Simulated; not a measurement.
Mo3S4 at a changed volume — quadrupolar parameters

The cell is a COD entry, relaxed with PBE at fixed cell and then changed (volume scaled by 1.04, ions relaxed).

```cif
data_Mo3S4
_symmetry_space_group_name_H-M 'R-3:H'
_symmetry_Int_Tables_number 148
_cell_length_a 9.3211
_cell_length_b 9.3211
_cell_length_c 11.0232
_cell_angle_alpha 90.000
_cell_angle_beta 90.000
_cell_angle_gamma 120.000
loop_
_atom_site_label
_atom_site_type_symbol
_atom_site_symmetry_multiplicity
_atom_site_Wyckoff_symbol
_atom_site_fract_x
_atom_site_fract_y
_atom_site_fract_z
Mo Mo 18 f 0.8246 0.8390 0.3904
S7 S 6 c 0.0000 0.0000 0.2231
S9 S 18 f 0.9734 0.6872 0.4179
```

One atom of each set is listed; the run and its k-mesh use a cell of 14 atoms with edges of 6.52, 6.52, 6.52 Å.

Method: Kohn–Sham DFT, PBE, plane waves and PAW, scalar-relativistic, 420 eV cutoff, Γ-centred 6×6×6 k-points, Fermi–Dirac smearing 0.05 eV.

C_Q = eQV_zz/h, which is 24.18 MHz for Q = 1 b and V_zz = 10²¹ V/m²; η = (V_xx − V_yy)/V_zz.

97Mo: I = 5/2, Q = 255.0 mb; 33S: I = 3/2, Q = -69.40 mb. Q values from Pyykkö, Mol. Phys. 116, 1328 (2018).

```csv
site,atoms,first shell,"V_xx, V_yy, V_zz (10²¹ V/m²)",η,C_Q (MHz)
Mo,6,5 S at 2.42–2.45 Å; also 2 Mo at 2.72 Å,"0.28, 2.03, -2.31",0.76,-14.2
S7,2,3 Mo at 2.42 Å,"0.71, 0.71, -1.42",0.00,2.38
S9,6,4 Mo at 2.44–2.45 Å,"0.33, 3.98, -4.31",0.85,7.23
```

An axis of threefold or higher order runs through S7, so V_zz lies along it and η is zero.

With no gap above 0.1 eV, as in a metal, the gradients can converge slowly in k. Without spin–orbit coupling (the program notes it for Mo) the gradients can shift by some per cent, and by up to a factor of two, as the program warns.

The relaxation (4 steps) took 58 s of wall time (3.3 min of CPU time) and 1.3 GiB at its peak, on 4 threads of Intel Xeon Platinum 8259CL CPU @ 2.50GHz (Skylake/Cascade Lake) (x86_64; 16 cores open to the job, memory cap 8.0 GiB, no GPU), a shared host with a load of 0.7 a core.
